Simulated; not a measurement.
# Density of states of Be$_{2}$B

```cif
data_structure
_symmetry_space_group_name_H-M 'Fm-3m'
_symmetry_Int_Tables_number 225
_cell_length_a 4.5738
_cell_length_b 4.5738
_cell_length_c 4.5738
_cell_angle_alpha 90.000
_cell_angle_beta 90.000
_cell_angle_gamma 90.000
_cell_volume 95.68
loop_
_atom_site_label
_atom_site_type_symbol
_atom_site_symmetry_multiplicity
_atom_site_Wyckoff_symbol
_atom_site_fract_x
_atom_site_fract_y
_atom_site_fract_z
_atom_site_occupancy
Be1 Be 8 c 0.25000 0.25000 0.75000 1
B1 B 4 a 0.00000 0.00000 0.00000 1
```

The runs use the primitive cell with vectors (0.000, 2.287, 2.287), (2.287, 0.000, 2.287), (2.287, 2.287, 0.000) Å, to which the k mesh refers.

Structure from Materials Project entry mp-1432 (possibly hypothetical), not relaxed further.

All numbers below come from DFT, r2SCAN, all-electron LAPW, scalar-relativistic.

Settings: a Γ-centred 15×15×15 k mesh, Fermi–Dirac smearing of 0.03 eV, basis error target 1 meV/atom, no spin polarisation.

States per eV and cell, averaged over 0.6 eV, from -5.8 to 3.0 eV, with energies (bin centres) from the Fermi level; empty bins are left out. 

```json
{"E (eV)": "-5.6", "total": "0.49"}
{"E (eV)": "-5.0", "total": "0.82"}
{"E (eV)": "-4.4", "total": "0.61"}
{"E (eV)": "-3.8", "total": "0.74"}
{"E (eV)": "-3.2", "total": "0.84"}
{"E (eV)": "-2.6", "total": "1.08"}
{"E (eV)": "-2.0", "total": "1.03"}
{"E (eV)": "-1.4", "total": "0.94"}
{"E (eV)": "-0.8", "total": "0.84"}
{"E (eV)": "-0.2", "total": "0.75"}
{"E (eV)": "0.4", "total": "0.64"}
{"E (eV)": "1.0", "total": "0.39"}
{"E (eV)": "1.6", "total": "0.26"}
{"E (eV)": "2.2", "total": "0.15"}
{"E (eV)": "2.8", "total": "0.04"}
```

Time and hardware: the run behind this (3 atoms in its input) took 12 s of wall time on one thread of Arm Neoverse V1, with a peak memory of 0.31 GiB. The command was `dft run input.yaml --threads 1 --pin off --max-ram 4096MiB --backend cpu --events-out ev --progress --plain --runs-dir out`. The host was shared, and the program was a development build.
